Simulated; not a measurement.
# SCF log, Pr

System: Pr, a measured crystal structure (space group P6_3/mmc); the cell holds 2 atoms. Source: COD entry 9008511; the sample's temperature and pressure aren't taken into account, and it need not be the stable phase.

Computed with a development build ahead of 0.2.0, DFT, PBE, PAW, plane waves, scalar-relativistic.

Input:

```yaml
crystal:
  lattice:
    - [3.66900121, 0.0, 0.0]
    - [-1.8345006, 3.17744825, 0.0]
    - [0.0, 0.0, 5.92]
  atoms:
    - { symbol: Pr, position: [0.33333333, 0.66666667, 0.25], spin: 2.0 }
    - { symbol: Pr, position: [0.66666667, 0.33333333, 0.75], spin: -2.0 }
magnetization:
  spin_polarized: true
hamiltonian:
  xc: pbe
  pseudopotentials: { kind: paw }
basis:
  ecutwfc: 420
kpoints:
  mp_grid: { grid: [9, 9, 5] }
scf:
  occupations: { method: fermi_dirac, width: 0.05 }
  lower_state_search: "off"
  algorithm: density_mixing
  max_iter: 100
  mixing: { algorithm: anderson, ndim: 8, beta: 1.0, preconditioner: kerker }
output:
  forces: true
  stress: true
```

Command:
```sh
dft run input.yaml --threads 2 --pin off --max-ram 5120MiB --backend cpu --events-out ev --progress --plain --runs-dir out
```

Output (shortened):

```
band count auto-derived: 30, from the close of a first SCF at 19 (N_el = 26.0; filled up to band 13; 19 by the electrons, moments and atoms)
Pseudopotentials: kind: paw
Pseudopotential: Pr, paw, valence charge 13, recommended cutoff 420 eV (normal), Pr.paw
Functional definition: PBE
Crystal: 2 atoms, lattice volume = 69.016 Å³
Basis set: ecut = 420 eV, 1339 PW (Γ), exchange–correlation on 50×50×80 points (8 copies of the dense FFT grid, shifted against one another)
Bands: 19, of which v1, the nominal top of the filled ones, is band 13 counted from 1 (12 counted from 0)
Symmetry: 12 space group operations
Space group: P-6m2 (ITA 187), of the structure as read, at distance tolerance 4.1e-5 Å
Magnetic group: BNS 194.267 (UNI 1497), of the structure as read, at distance tolerance 4.1e-5 Å
k-points: 36 of 405 (time reversal used)
Non-local potential: Pr, projectors of the file, l = 0: 3, l = 1: 2, l = 2: 2, l = 3: 3
Initial density: superposition of atomic densities (chi_scale 0.1, normalization cell)
Starting moments: Σ|m| = 4 μB on 2 of 2 sites
Starting magnetic order: antiferromagnet; an inversion exchanges its spin sublattices: spin-degenerate at every k-point
Initial wavefunctions: pseudopotential atomic-orbital guess
Functional: x = pbe(κ = 0.804, μ = 0.2195149727645171), c = pbe(β = 0.06672455060314922)
spin=Collinear: Kerker preconditioning applied to the charge; magnetization (m = ρ↑ − ρ↓) channel mixes plain (no charge-response kernel on spin).
iter 1 solved again at ethr=2.24e-3 eV; its pass at ethr=3.10e-3 eV (dr2=5.84e-1 eV) is discarded
SCF iter   1: F=—  HF=-13867.825861 eV  |F-HF|=—  |Δ(HF+E_count)|=         —  Δρ=7.96e-2 (↑7.96e-2 ↓7.96e-2)  dr2=6.14e-1  dr2_m=3.87e0  M=-0.000 μB ∫|m|=4.047 μB  β_m=1.00  ethr=2.24e-3  ⟨swp⟩=1.0  Hψ=8021  notcnv=0
SCF iter   2: F=—  HF=-13871.757882 eV  |F-HF|=—  |Δ(HF+E_count)|=    3.93e0  Δρ=2.21e-1 (↑2.21e-1 ↓2.19e-1)  dr2=5.44e1  dr2_m=1.72e1  M=0.014 μB ∫|m|=8.469 μB  β_m=1.00  ethr=2.24e-3  ⟨swp⟩=5.1  Hψ=5185  notcnv=0  κ⁻¹=1.0e0(r=1)
SCF iter   3: F=—  HF=-13864.828847 eV  |F-HF|=—  |Δ(HF+E_count)|=    6.93e0  Δρ=1.06e-1 (↑1.00e-1 ↓1.06e-1)  dr2=1.65e1  dr2_m=2.60e0  M=-0.069 μB ∫|m|=7.213 μB  β_m=1.00  ethr=2.24e-3  ⟨swp⟩=4.2  Hψ=3773  notcnv=0  κ⁻¹=7.2e-3(r=2)
SCF iter   4: F=—  HF=-13867.398782 eV  |F-HF|=—  |Δ(HF+E_count)|=    2.57e0  Δρ=1.11e-1 (↑1.11e-1 ↓3.67e-2)  dr2=1.14e1  dr2_m=1.85e0  M=0.876 μB ∫|m|=6.557 μB  β_m=1.00  ethr=2.24e-3  ⟨swp⟩=3.1  Hψ=2998  notcnv=0  κ⁻¹=1.7e-3(r=3)
SCF iter   5: F=—  HF=-13868.130449 eV  |F-HF|=—  |Δ(HF+E_count)|=   7.32e-1  Δρ=1.41e-1 (↑1.41e-1 ↓4.41e-2)  dr2=2.24e1  dr2_m=3.01e0  M=1.948 μB ∫|m|=6.258 μB  β_m=1.00  ethr=2.24e-3  ⟨swp⟩=2.3  Hψ=3153  notcnv=0  κ⁻¹=5.1e-5(r=4)
SCF iter   6: F=—  HF=-13868.120149 eV  |F-HF|=—  |Δ(HF+E_count)|=   1.03e-2  Δρ=1.88e-1 (↑1.88e-1 ↓9.49e-2)  dr2=5.44e1  dr2_m=5.78e0  M=3.430 μB ∫|m|=5.987 μB  β_m=1.00  ethr=2.24e-3  ⟨swp⟩=2.8  Hψ=2358  notcnv=0  κ⁻¹=2.9e-6(r=5)
SCF iter   7: F=—  HF=-13867.302842 eV  |F-HF|=—  |Δ(HF+E_count)|=   8.17e-1  Δρ=2.45e-1 (↑2.45e-1 ↓1.13e-1)  dr2=9.71e1  dr2_m=8.49e0  M=4.784 μB ∫|m|=5.963 μB  β_m=1.00  ethr=2.24e-3  ⟨swp⟩=3.0  Hψ=2512  notcnv=0  κ⁻¹=9.4e-7(r=6)
SCF iter   8: F=—  HF=-13866.694116 eV  |F-HF|=—  |Δ(HF+E_count)|=   6.09e-1  Δρ=3.23e-1 (↑3.23e-1 ↓1.21e-1)  dr2=1.57e2  dr2_m=1.41e1  M=6.137 μB ∫|m|=6.386 μB  β_m=1.00  ethr=2.24e-3  ⟨swp⟩=2.7  Hψ=2600  notcnv=0  κ⁻¹=5.6e-7(r=7)
SCF iter   9: F=—  HF=-13863.169802 eV  |F-HF|=—  |Δ(HF+E_count)|=    3.52e0  Δρ=3.71e-1 (↑3.71e-1 ↓1.10e-1)  dr2=1.93e2  dr2_m=1.79e1  M=6.814 μB ∫|m|=6.919 μB  β_m=1.00  ethr=2.24e-3  ⟨swp⟩=3.5  Hψ=2868  notcnv=0  κ⁻¹=5.3e-7(r=7)
SCF iter  10: F=—  HF=-13861.193351 eV  |F-HF|=—  |Δ(HF+E_count)|=    1.98e0  Δρ=3.66e-1 (↑3.66e-1 ↓1.17e-1)  dr2=1.97e2  dr2_m=1.71e1  M=6.934 μB ∫|m|=6.979 μB  β_m=1.00  ethr=2.24e-3  ⟨swp⟩=4.7  Hψ=4067  notcnv=0  defer=32  κ⁻¹=6.8e-7(r=7)
[... 78 iterations left out ...]
SCF iter  89: F=—  HF=-13868.757945 eV  |F-HF|=—  |Δ(HF+E_count)|=   2.74e-3  Δρ=1.81e-2 (↑4.58e-3 ↓1.81e-2)  dr2=4.03e-1  dr2_m=4.57e-2  M=-5.814 μB ∫|m|=5.814 μB  β_m=4.00  ethr=4.78e-4  ⟨swp⟩=6.0  Hψ=4143  notcnv=0  defer=90  κ⁻¹=1.1e-4(r=7)
SCF iter  90: F=—  HF=-13868.762393 eV  |F-HF|=—  |Δ(HF+E_count)|=   4.45e-3  Δρ=8.04e-3 (↑1.83e-3 ↓8.04e-3)  dr2=5.13e-2  dr2_m=1.16e-2  M=-5.751 μB ∫|m|=5.751 μB  β_m=4.00  ethr=4.78e-4  ⟨swp⟩=3.5  Hψ=2716  notcnv=0  defer=60  κ⁻¹=8.1e-5(r=7)
SCF iter  91: F=—  HF=-13868.760355 eV  |F-HF|=—  |Δ(HF+E_count)|=   2.04e-3  Δρ=4.78e-3 (↑2.34e-3 ↓4.78e-3)  dr2=1.33e-2  dr2_m=6.68e-3  M=-5.656 μB ∫|m|=5.656 μB  β_m=4.00  ethr=1.97e-4  ⟨swp⟩=3.5  Hψ=2560  notcnv=0  defer=47  κ⁻¹=1.1e-4(r=7)
SCF iter  92: F=—  HF=-13868.763151 eV  |F-HF|=—  |Δ(HF+E_count)|=   2.80e-3  Δρ=3.03e-3 (↑6.37e-4 ↓3.03e-3)  dr2=8.89e-3  dr2_m=1.44e-3  M=-5.662 μB ∫|m|=5.662 μB  β_m=4.00  ethr=5.13e-5  ⟨swp⟩=2.8  Hψ=1805  notcnv=0  defer=15  κ⁻¹=3.3e-5(r=7)
SCF iter  93: F=—  HF=-13868.763658 eV  |F-HF|=—  |Δ(HF+E_count)|=   5.07e-4  Δρ=2.38e-3 (↑7.33e-4 ↓2.38e-3)  dr2=4.76e-3  dr2_m=9.13e-4  M=-5.688 μB ∫|m|=5.688 μB  β_m=4.00  ethr=3.42e-5  ⟨swp⟩=3.0  Hψ=1900  notcnv=0  defer=19  κ⁻¹=1.0e-4(r=7)
SCF iter  94: F=—  HF=-13868.764108 eV  |F-HF|=—  |Δ(HF+E_count)|=   4.51e-4  Δρ=4.64e-3 (↑4.74e-4 ↓4.64e-3)  dr2=2.36e-2  dr2_m=3.25e-3  M=-5.665 μB ∫|m|=5.665 μB  β_m=4.00  ethr=1.83e-5  ⟨swp⟩=4.2  Hψ=2749  notcnv=0  defer=18  κ⁻¹=6.8e-5(r=7)
SCF iter  95: F=—  HF=-13868.764004 eV  |F-HF|=—  |Δ(HF+E_count)|=   1.04e-4  Δρ=3.09e-3 (↑4.36e-4 ↓3.09e-3)  dr2=1.12e-2  dr2_m=1.42e-3  M=-5.653 μB ∫|m|=5.653 μB  β_m=4.00  ethr=1.83e-5  ⟨swp⟩=1.9  Hψ=1587  notcnv=0  defer=10  κ⁻¹=9.0e-5(r=7)
SCF iter  96: F=—  HF=-13868.764060 eV  |F-HF|=—  |Δ(HF+E_count)|=   5.57e-5  Δρ=1.61e-3 (↑1.79e-4 ↓1.61e-3)  dr2=2.64e-3  dr2_m=4.27e-4  M=-5.652 μB ∫|m|=5.652 μB  β_m=4.00  ethr=1.83e-5  ⟨swp⟩=11.5  Hψ=14639  notcnv=0  κ⁻¹=8.8e-5(r=7)
SCF iter  97: F=—  HF=-13868.763953 eV  |F-HF|=—  |Δ(HF+E_count)|=   1.07e-4  Δρ=1.24e-3 (↑4.52e-4 ↓1.24e-3)  dr2=1.49e-3  dr2_m=2.87e-4  M=-5.650 μB ∫|m|=5.650 μB  β_m=4.00  ethr=1.02e-5  ⟨swp⟩=3.9  Hψ=8290  notcnv=0  κ⁻¹=3.0e-4(r=7)
SCF iter  98: F=—  HF=-13868.764018 eV  |F-HF|=—  |Δ(HF+E_count)|=   6.55e-5  Δρ=2.96e-4 (↑2.96e-4 ↓2.83e-4)  dr2=4.58e-5  dr2_m=4.24e-5  M=-5.655 μB ∫|m|=5.655 μB  β_m=4.00  ethr=5.73e-6  ⟨swp⟩=3.7  Hψ=7630  notcnv=0  κ⁻¹=7.8e-4(r=7)
Error: did not converge after 98 iterations: dr2 = 4.58e-5 (threshold 1.00e-7), under the density mixer `anderson` [...]
```

The log names the space group P-6m2, not the crystal's P6_3/mmc, as the starting moments make like atoms unequal.

Spin–orbit coupling is left out, so orbital moments of the f shell are missing. A semilocal functional without U tends to delocalise d and f electrons. The cell's symmetry can hold the f shell in a filling that isn't the lowest. Only one magnetic start was run, with no search, so the state need not be the lowest.

The run took 98 s on 2 threads of Arm Neoverse V1, with other jobs on the host, peak memory 0.39 GiB.
